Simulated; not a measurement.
# Fe (Im-3m): settings compared, part 3 of 3

Earlier steps stand in the parts before.

## Step 7: Electron localisation function, revPBE+D3(BJ)+U, collinear spin, ferromagnetic start (cell strained at random at fixed volume)

The input, run.py:

```python
import json

import ase.io
import numpy as np

import dft as az

atoms = ase.io.read("POSCAR", format="vasp")
atoms.set_initial_magnetic_moments([3.0])

calculation = (
    az.Crystal.from_ase(atoms)
    .calculation()
    .kpoints(10, 10, 10)
    .functional("revpbe", dispersion="d3bj")
    .pseudopotentials(kind="paw")
    .hubbard(projectors="all-electron-atomic", double_counting="amf")
    .hubbard("Fe", "d", u_eff=5.3)
    .spin("collinear")
    .occupations(method="fermi_dirac", width=0.05)
    .density()
    .potential()
    .output_files(volumetric_format="npy")
    .electron_localization_function()
    .forces()
    .stress()
    .band_table(publish=True)
)
outcome = calculation.run(threads=2, events_out="events.jsonl")

report = outcome.report
for line in open("events.jsonl"):
    event = json.loads(line)
    if event["event"] == "scf_iter":
        d = event["data"]
        print(f"SCF {d['iter']:3d}  HF = {d['harris_foulkes_ev']:.6f} eV  dr2 = {d['dr2_ev']:.2e} eV")
    elif event["event"] in ("relax_step", "md_step"):
        d = event["data"]
        print(f"{event['event']} {d['step']:3d}  E = {d['lagrangian_ev']:.6f} eV")
np.set_printoptions(precision=5, suppress=True, linewidth=110)
print("converged:", report["converged"], "after", report["n_iterations"], "iterations")
print(f"free energy {report['free_energy_ev']:.6f} eV, Fermi level {report['fermi_energy_ev']:.4f} eV")
for key in ("band_edges_ev", "magnetization_mub", "site_moments_mub", "site_moments_nc_mub", "forces_ev_ang",
                "stress_gpa", "kpoints_frac", "eigenvalues_ev"):
    if report.get(key) is not None:
        print(key, np.array(report[key]), sep="\n")
```

The input, POSCAR:

```
Fe
1.0
   -1.4225720000      1.4583950000      1.3998760000
    1.4673720000     -1.4597320000      1.4460120000
    1.4251950000      1.4623540000     -1.4012120000
Fe
1
Direct
    0.0000000000      0.0000000000      0.0000000000
```

Potentials or basis: built-in PAW.

On the command line:

```sh
$ python run.py
```

The program printed:

```text
DeckWarning: basis.ecutwfc = 420 eV, auto-derived from the records' recommended cutoffs: set by Fe (normal level)
PlacementWarning: RAYON_NUM_THREADS=2 ignored (pool sized by the plan → 2); use plan(threads=…)
SCF   1  HF = -4484.306020 eV  dr2 = 1.81e-01 eV
SCF   2  HF = -4484.419878 eV  dr2 = 5.47e-03 eV
SCF   3  HF = -4484.519085 eV  dr2 = 1.21e-02 eV
SCF   4  HF = -4484.607379 eV  dr2 = 7.18e-03 eV
SCF   5  HF = -4484.682613 eV  dr2 = 3.98e-03 eV
SCF   6  HF = -4484.750846 eV  dr2 = 5.59e-03 eV
SCF   7  HF = -4484.810358 eV  dr2 = 2.49e-03 eV
SCF   8  HF = -4484.864341 eV  dr2 = 1.52e-03 eV
SCF   9  HF = -4484.916497 eV  dr2 = 2.18e-04 eV
SCF  10  HF = -4484.968902 eV  dr2 = 3.62e-04 eV
[... 92 further cycles ...]
SCF 103  HF = -4485.918741 eV  dr2 = 8.67e-05 eV
SCF 104  HF = -4485.944513 eV  dr2 = 1.87e-04 eV
SCF 105  HF = -4485.966651 eV  dr2 = 1.50e-04 eV
SCF 106  HF = -4485.967921 eV  dr2 = 2.77e-06 eV
SCF 107  HF = -4485.967944 eV  dr2 = 2.55e-08 eV
SCF 108  HF = -4485.967945 eV  dr2 = 5.32e-09 eV
SCF 109  HF = -4485.967945 eV  dr2 = 5.32e-09 eV
SCF   1  HF = -4485.967945 eV  dr2 = 5.32e-09 eV
SCF   2  HF = -4485.967932 eV  dr2 = 4.81e-07 eV
SCF   3  HF = -4485.967945 eV  dr2 = 3.27e-08 eV
converged: True after 109 iterations
free energy -4485.967945 eV, Fermi level 18.4989 eV
magnetization_mub
0.9070088260110412
site_moments_mub
[0.86018]
forces_ev_ang
[[0. 0. 0.]]
stress_gpa
[[35.25931 -7.04206 -5.07139]
 [-7.04204 35.34826 -0.7113 ]
 [-5.07149 -0.71175 32.82493]]
kpoints_frac
[[ 0.   0.   0. ]
 [ 0.   0.   0.1]
 [ 0.   0.   0.2]
 ...
 [-0.5 -0.5  0.3]
 [-0.5 -0.5  0.4]
 [-0.5 -0.5 -0.5]]
eigenvalues_ev
[[-69.25539 -35.24555 -35.12759 ...  40.87816  41.52692  45.97427]
 [-69.2494  -35.25485 -35.15814 ...  40.39663  41.21672  44.97156]
 [-69.23454 -35.29901 -35.21794 ...  38.76618  40.81586  42.60461]
 ...
 [-68.1603  -35.12146 -34.12805 ...  30.24122  34.63768  37.72784]
 [-68.14478 -35.14191 -34.12196 ...  28.3821   33.94212  34.91158]
 [-68.13963 -35.1495  -34.12051 ...  27.64935  33.34764  33.73141]]
```

Wall time 2.1 min (2 threads of Arm Neoverse V2, shared host); peak memory 0.94 GiB.

Results:

* Free energy: -4485.9679 eV
* Pressure: 34.5 GPa
* Band gap on the k mesh: none (metal or under the smearing width)
* Net moment: 0.91 μB per cell
* Absolute moment: 1.58 μB per cell
* Site moments: Fe +0.86 μB

Eigenvalues of the final occupation matrices:
| site | spin | trace | eigenvalues |
| --- | --- | --- | --- |
| site 1 | 1 | 3.91 | 0.08 0.94 0.95 0.97 0.97 |
| site 1 | 2 | 3.02 | 0.09 0.09 0.93 0.94 0.97 |

Caveat: the potentials were made for another functional, which shifts forces and pressure; the magnetic or orbital state may not be the lowest; pairwise dispersion overbinds metals, which lowers pressure and volume; the U is typed as a test and isn't derived for this compound.

## Step 8: The runs side by side

```csv
task,level,potentials or basis,spin,U,cell,cutoff (eV),smearing,driver,hubbard projectors,double counting,points for each segment of the path,eos,other keys,gap on the mesh (eV),pressure (GPa),moment (μB)
single point,PBE+D4+U,built-in PAW accurate,"collinear, ferromagnetic start",Fe d U = 3 eV,as given,950,fermi-dirac 0.15 eV,chain,all-electron-ortho-atomic,fll (the default),-,-,-,none,1.3,2.70
band structure,PBEsol,built-in PAW,"collinear, program default start",-,as given,420,gaussian 0.1 eV,chain,-,-,14,-,-,none,-17.9,2.26
atomic charges,LDA+U,built-in PAW polarizable,"collinear, ferromagnetic start",Fe d U = 4.5 eV,as given,420,cold 0.15 eV,chain,all-electron-atomic,amf,-,-,basis.ecutrho_ratio = 9,none,-16.8,1.57
equation of state,RPBE,NC,"collinear, ferromagnetic start",-,as given,1225,fermi-dirac 0.1 eV,calculator,-,-,-,sjeos,-,-,-,-
relaxation of cell and atoms,PBE+D3(BJ)+ATM+U,built-in PAW,"collinear, ferromagnetic start",Fe d U = 3 eV,relaxed,420,methfessel-paxton 0.01 eV,calculator,ortho-atomic,fll (the default),-,-,-,-,0.2,2.67
```

Alike in all rows: k mesh 13 × 13 × 13.

Caveats: the magnetic or orbital state may not be the lowest (some runs); the U is typed as a test and isn't derived for this compound (some runs); the thresholds are loose for stress (some runs); pairwise dispersion overbinds metals, which lowers pressure and volume (some runs); so large a pressure means that the cell lies far from this level's equilibrium, or that cutoff or potentials fall short (some runs); the potentials were made for another functional, which shifts forces and pressure (some runs).

Total energies depend on the potentials used, so only differences within one code and one set of settings carry meaning.
